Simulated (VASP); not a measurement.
# GaAs (Pmm2) in VASP: further runs

One crystal, GaAs, is run at these levels: PBEsol; tasks: single point.

All numbers are computed with VASP 6.6.1; they aren't measurements. Logs are shortened: lines on timing, memory, paths and dates and some standing lists are left out, and cuts for length are marked.

## 1. Starting point

It takes space group Pmm2 (No. 25, orthorhombic). Conventional cell: a = 2.675 Å, b = 5.269 Å, c = 2.822 Å, α = 90.00°, β = 90.00°, γ = 90.00°. As (site symmetry mm2) is surrounded by 4 As at 2.68 to 2.82 Å and 2 Ga at 2.82 Å. Ga (site symmetry mm2) has 4 Ga at 2.68 to 2.82 Å and 2 As at 2.82 Å as nearest neighbours.

Measurements of this composition are mostly on another form, of space group No. 216.

## 2. Single point, PBEsol

Input file INCAR:

```
SYSTEM = GaAs
PREC = Accurate ; ENCUT = 1100
EDIFF = 1E-6 ; ISMEAR = 0
SIGMA = 0.05 ; LREAL = .FALSE.
LASPH = .TRUE. ; NELM = 100
ALGO = Normal ; ISIF = 2
LWAVE = .FALSE. ; LCHARG = .FALSE.
GGA = PS ; NBANDS = 16
ADDGRID = .FALSE.
```

Input file KPOINTS:

```
Automatic mesh
0
G
  3 2 3
  0 0 0
```

Input file POSCAR:

```
GaAs
1.0
    2.6750630000      0.0000000000      0.0000000000
    0.0000000000      5.2694780000      0.0000000000
    0.0000000000      0.0000000000      2.8221000000
As Ga
1 1
Direct
    0.0000000000      0.0000000000      0.0006130000
    0.0000000000      0.5000000000      0.6493870000
```

Potentials or basis: VASP PAW PBE potentials, release 64 (As, Ga_h).

Run with:

```sh
cat potpaw_PBE.64/As/POTCAR potpaw_PBE.64/Ga_h/POTCAR > POTCAR
mpirun -np 1 vasp_std > vasp.out
```

OUTCAR:

```text
SYSTEM = GaAs
   PREC = Accurate
   ENCUT = 1100
   EDIFF = 1E-6
   ISMEAR = 0
   LREAL = .FALSE.
   LASPH = .TRUE.
   NELM = 100
   ISIF = 2
   GGA = PS

 Found      8 irreducible k-points:

 Following reciprocal coordinates:
            Coordinates               Weight
  0.000000  0.000000  0.000000      1.000000
  0.333333  0.000000  0.000000      2.000000
  0.000000  0.500000  0.000000      1.000000
  0.333333  0.500000  0.000000      2.000000
  0.000000  0.000000  0.333333      2.000000
  0.333333  0.000000  0.333333      4.000000
   k-points           NKPTS =      8   k-points in BZ     NKDIM =      8   number of bands    NBANDS=     16
   number of dos      NEDOS =    301   number of ions     NIONS =      2
   total plane-waves  NPLWV =  57600
   dimension x,y,z NGX =    30 NGY =   60 NGZ =   32
   dimension x,y,z NGXF=    60 NGYF=  120 NGZF=   64
   ions per type =               1   1
   NGX,Y,Z   is equivalent  to a cutoff of  18.64, 18.93, 18.85 a.u.
   NGXF,Y,Z  is equivalent  to a cutoff of  37.29, 37.86, 37.70 a.u.
 SYSTEM =  GaAs
   PREC   = accura    normal or accurate (medium, high low for compatibility)
   ISTART =      0    job   : 0-new  1-cont  2-samecut
   ICHARG =      2    charge: 1-file 2-atom 10-const
   ISPIN  =      1    spin polarized calculation?
   LNONCOLLINEAR =      F non collinear calculations
   LSORBIT =      F    spin-orbit coupling
   LASPH  =      T    aspherical Exc in radial PAW
   ENCUT  = 1100.0 eV  80.85 Ry    8.99 a.u.   7.23 14.25  7.63*2*pi/ulx,y,z
   NELM   =    100;   NELMIN=  2; NELMDL= -5     # of ELM steps
   EDIFF  = 0.1E-05   stopping-criterion for ELM
   LREAL  =      F    real-space projection
   EDIFFG = 0.1E-04   stopping-criterion for IOM
   NSW    =      0    number of steps for IOM
   IBRION =     -1    ionic relax: 0-MD 1-quasi-New 2-CG
   NFREE  =      0    steps in history (QN), initial steepest desc. (CG)
   ISIF   =      2    stress and relaxation
   ISYM   =      2    0-nonsym 1-usesym 2-fastsym
   POTIM  = 0.5000    time-step for ionic-motion
   TEBEG  =    0.0;   TEEND  =   0.0 temperature during run
   PSTRESS=    0.0 pullay stress
   NELECT =      18.0000    total number of electrons
   NUPDOWN=      -1.0000    fix difference up-down
   EMIN   =  10.00;   EMAX   =-10.00  energy-range for DOS
   EFERMI =   0.00;   METHOD = LEGACY
   ISMEAR =     0;   SIGMA  =   0.05  broadening in eV -4-tet -1-fermi 0-gaus
   EFERMI_NEDOS =   21; number of points for ismear=-14 and -15
   IALGO  =     38    algorithm
   IMIX   =      4    mixing-type and parameters
     AMIX     =   0.40;   BMIX     =  1.00
     AMIX_MAG =   1.60;   BMIX_MAG =  1.00
  volume/ion in A,a.u.               =      19.89       134.23
  Fermi-wavevector in a.u.,A,eV,Ry     =   1.256824  2.375052 21.491839  1.579606
  Thomas-Fermi vector in A             =   2.390513
   LORBIT       =      0    0 simple, 1 ext, 2 COOP (PROOUT), +10 PAW based schemes
   GGA     = PS    functional components
   LHFCALC =     F    Hartree Fock is set to
   AEXX    =    0.0000 exact exchange contribution
   IVDW    =     0    specifies the selected vdW correction
   LEPSILON=     F    determine dielectric tensor
   LRPA    =     F    only Hartree local field effects (RPA)
 non-spin polarized calculation
 Gauss-broadening in eV      SIGMA  =   0.05
  energy-cutoff  :     1100.00
  volume of cell :       39.78
 maximum number of plane-waves:      3316
 NGX is ok and might be reduce to    30
   NGX = 15   NGY = 29   NGZ = 15

 number of electron      18.0000000 magnetization

 Free energy of the ion-electron system (eV)
  ---------------------------------------------------
  ext. energy  EPLUGINS =         0.00000000
  ---------------------------------------------------
  free energy    TOTEN  =        -8.30112379 eV

  energy without entropy =       -8.29778776  energy(sigma->0) =       -8.29945577

 E-fermi :   5.3456     XC(G=0): -10.6608

 val. band max:        5.3448230241   @ k =   0.3333   0.5000   0.0000
 cond. band min:       5.4965011604   @ k =   0.0000   0.5000   0.0000
 fundamental gap:      0.1516781363
 Fermi energy:         5.3456004130

 k-point     1 :       0.0000    0.0000    0.0000
  band No.  band energies     occupation
      1     -10.0904      2.00000
      2      -9.8479      2.00000
      3      -9.6269      2.00000
      4      -9.6004      2.00000
      5      -9.5995      2.00000
      6      -7.2713      2.00000
[... 8 lines left out ...]
     15      16.9814      0.00000
     16      18.1304      0.00000

 k-point     2 :       0.3333    0.0000    0.0000
  band No.  band energies     occupation
      1      -9.8938      2.00000
      2      -9.7598      2.00000
      3      -9.7245      2.00000
      4      -9.6760      2.00000
      5      -9.6118      2.00000
      6      -5.1842      2.00000
[... 8 lines left out ...]
     15      18.9077      0.00000
     16      19.7973      0.00000

 k-point     3 :       0.0000    0.5000    0.0000
  band No.  band energies     occupation
      1     -10.0892      2.00000
      2      -9.8343      2.00000
      3      -9.6282      2.00000
      4      -9.6004      2.00000
      5      -9.5998      2.00000
      6      -6.8359      2.00000
[... 8 lines left out ...]
     15      16.9185      0.00000
     16      17.6409      0.00000

 k-point     4 :       0.3333    0.5000    0.0000
  band No.  band energies     occupation
      1      -9.8935      2.00000
      2      -9.7632      2.00000
      3      -9.7245      2.00000
      4      -9.6618      2.00000
      5      -9.6123      2.00000
      6      -4.8117      2.00000
[... 8 lines left out ...]
     15      16.5506      0.00000
     16      17.9406      0.00000

 k-point     5 :       0.0000    0.0000    0.3333
  band No.  band energies     occupation
      1     -10.0164      2.00000
      2      -9.7461      2.00000
      3      -9.6730      2.00000
      4      -9.6697      2.00000
      5      -9.5912      2.00000
      6      -5.4683      2.00000
[... 8 lines left out ...]
     15      18.5269      0.00000
     16      20.0293      0.00000

 k-point     6 :       0.3333    0.0000    0.3333
  band No.  band energies     occupation
      1      -9.8488      2.00000
      2      -9.7431      2.00000
      3      -9.7179      2.00000
      4      -9.6518      2.00000
      5      -9.6416      2.00000
      6      -3.4022      2.00000
[... 8 lines left out ...]
     15      13.8761      0.00000
     16      16.8826      0.00000

 [... further k-points ...]

------------------------ aborting loop because EDIFF is reached ----------------------------------------

  FORCE on cell =-STRESS in cart. coord.  units (eV):
  Direction    XX          YY          ZZ          XY          YZ          ZX
  --------------------------------------------------------------------------------------
  -------------------------------------------------------------------------------------
  Total        3.7329048     -7.7087327      0.6876652      0.0000000      0.0000000      0.0000000
  in kB      150.3430952   -310.4699412     27.6957820      0.0000000      0.0000000      0.0000000
  external PRESSURE =     -44.1436880 kB  Pullay stress =       0.0000000 kB

 VOLUME and BASIS-vectors are now :
 -----------------------------------------------------------------------------
  energy-cutoff  :     1100.00
  volume of cell :       39.78
      direct lattice vectors                 reciprocal lattice vectors
     2.675063000  0.000000000  0.000000000     0.373822972  0.000000000  0.000000000
     0.000000000  5.269478000  0.000000000     0.000000000  0.189772118  0.000000000
     0.000000000  0.000000000  2.822100000     0.000000000  0.000000000  0.354346054

 POSITION                                       TOTAL-FORCE (eV/Angst)
 -----------------------------------------------------------------------------------
      0.00000      0.00000      0.00173         0.000000      0.000000     -0.201811
      0.00000      2.63474      1.83264         0.000000      0.000000      0.201811
 -----------------------------------------------------------------------------------
    total drift:                                0.000000      0.000000     -0.000056

  FREE ENERGIE OF THE ION-ELECTRON SYSTEM (eV)
  ---------------------------------------------------
  free  energy   TOTEN  =        -8.3011237928 eV

  energy  without entropy=       -8.2977877572  energy(sigma->0) =       -8.29945577
```

OSZICAR:

```text
N       E                     dE             d eps       ncg     rms          rms(c)
DAV:   1     0.132464696703E+03    0.13246E+03   -0.14346E+04   256   0.231E+03
DAV:   2    -0.728187129724E+00   -0.13319E+03   -0.12739E+03   256   0.432E+02
DAV:   3    -0.851959636979E+01   -0.77914E+01   -0.77478E+01   352   0.897E+01
DAV:   4    -0.866671822120E+01   -0.14712E+00   -0.14709E+00   280   0.124E+01
DAV:   5    -0.867189879848E+01   -0.51806E-02   -0.51796E-02   360   0.230E+00    0.287E+00
DAV:   6    -0.831575172986E+01    0.35615E+00   -0.86024E-01   344   0.126E+01    0.149E+00
DAV:   7    -0.830509398657E+01    0.10658E-01   -0.32466E-02   280   0.170E+00    0.752E-01
DAV:   8    -0.830117089655E+01    0.39231E-02   -0.53526E-03   288   0.826E-01    0.867E-02
DAV:   9    -0.830112480412E+01    0.46092E-04   -0.47465E-04   328   0.284E-01    0.341E-02
DAV:  10    -0.830112344126E+01    0.13629E-05   -0.17625E-05   304   0.412E-02    0.152E-02
DAV:  11    -0.830112379277E+01   -0.35151E-06   -0.20840E-06   296   0.158E-02
   1 F= -.83011238E+01 E0= -.82994558E+01  d E =-.333604E-02
```

stdout:

```text
POSCAR found type information on POSCAR AsGa
 POSCAR found :  2 types and       2 ions
 scaLAPACK will be used
 -----------------------------------------------------------------------------
|                                                                             |
|                                                                             |
|     You enforced a specific xc type in the INCAR file but a different       |
|     I HOPE YOU KNOW WHAT YOU ARE DOING!                                     |
|                                                                             |
 -----------------------------------------------------------------------------

 LDA part: xc-table for (Slater+PW92), standard interpolation
 POSCAR, INCAR and KPOINTS ok, starting setup
 FFT: planning ... GRIDC
 FFT: planning ... GRID_SOFT
 FFT: planning ... GRID
 WAVECAR not read
 entering main loop
```

Run time: 8.6 s. Hardware: 1 thread of Intel Xeon 6975P-C (Granite Rapids), shared host; peak memory 0.23 GiB.

These settings aren't checked as converged: the numbers below hold their error.

What came out:

```yaml
Free_energy: -8.3011 eV
Pressure: -4.4 GPa
Largest_force: 0.202 eV/Å
Band_gap_on_the_k_mesh: none (metal or under the smearing width)
```

Caveat: the k mesh is coarse (spacing up to 0.78 Å⁻¹), so the values aren't converged; the PAW data sets were made with another functional, which shifts forces and pressure a little.

## 3. Single point, PBEsol

INCAR is that of step 2.

KPOINTS is that of step 2.

Input file POSCAR:

```
GaAs
1.0
    2.6750630000      0.0000000000      0.0000000000
    0.0000000000      5.2694780000      0.0000000000
    0.0000000000      0.0000000000      2.8221000000
As Ga
1 1
Direct
    0.0141310000      0.0026390000     -0.0361220000
   -0.0024510000      0.4976780000      0.6388620000
```

Potentials or basis: VASP PAW PBE potentials, release 64 (As, Ga_h).

Run with:

```sh
cat potpaw_PBE.64/As/POTCAR potpaw_PBE.64/Ga_h/POTCAR > POTCAR
mpirun -np 1 vasp_std > vasp.out
```

Run time: 11 s. Hardware: 1 thread of Intel Xeon 6975P-C (Granite Rapids), shared host; peak memory 0.23 GiB.

The run converged, but some of its settings lie outside the range that counts as converged, so its numbers aren't taken as properties of the crystal.

Results:

```
Free energy            : -8.3168 eV
Pressure               : -4.2 GPa
Largest force          : 0.219 eV/Å
Band gap on the k mesh : none (metal or under the smearing width)
```

Caveat: the k mesh is coarse (spacing up to 0.78 Å⁻¹), so the values aren't converged; the PAW data sets were made with another functional, which shifts forces and pressure a little.

## 4. For comparison

An earlier run on the cell as given: functional PBE; potentials or basis VASP PAW PBE potentials, release 64 (As, Ga_d); cutoff 520 eV; k mesh 10 × 5 × 9; occupations fermi-dirac, width 0.05 eV; no spin polarisation.

- Pressure: 0.1 GPa
- Largest force: 0.059 eV/Å
- Band gap on the k mesh: none (metal or under the smearing width)
